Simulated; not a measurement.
# Generalised stacking fault in AlGaN$_{2}$

Level of theory: DFT LDA, scalar-relativistic, plane waves, PAW. Cutoff 420 eV, Γ-centred 8×8×3 k-points, Gaussian smearing of 0.05 eV. No spin polarisation. Energies are free energies at this smearing, counted from the undisturbed cell; pressure is positive in compression.

Zero of the scan (as given, not relaxed at this level; it stands at -5.0 GPa, and it needn't be the usual structure):

```
Al Ga N
1.0
    -3.14528    0.00000    0.00000
    -1.57264   -2.72389    0.00000
     0.00000    0.00000   10.19379
Al Ga N
2 2 4
Direct
  0.00000 0.00000 0.34738
  0.00000 0.00000 0.84738
  0.66667 0.66667 0.09634
  0.66667 0.66667 0.59634
  0.66667 0.66667 0.90365
  0.66667 0.66667 0.40365
  0.00000 0.00000 0.16183
  0.00000 0.00000 0.66183
```

The cut lies on the cell's a–b face, a (0 0 1) plane (indices in the standard cell, whose axes needn't be the Cartesian ones shown) of area 8.57 Å², between layers 1.96 Å apart. Vector c is tilted by f times 1·a + 0·b (length 3.145 Å) with the atoms' Cartesian places fixed: one unrelaxed fault a cell.

```
     f  γ (mJ/m²)
0.0000          0
0.1000        180
0.2000        709
0.3000       1481
0.4000       2216
0.5000       2528
```

By symmetry 0.6000 repeats 0.4000, 0.8000 repeats 0.2000, 0.7000 repeats 0.3000, 0.9000 repeats 0.1000 in energy, with the opposite slope along the path.

Time and hardware: 6 of the runs behind this (LDA single point; inputs of 8 atoms) took 3.1 to 19 s of wall time each (median 14 s), on 2 threads of AMD EPYC 7R43 (Zen 3). Launch command: `dft run input.yaml --threads 2 --pin off --max-ram 5120MiB --backend cpu --events-out ev --progress --plain --runs-dir out`. The hosts were shared with other jobs. The program was a development build.
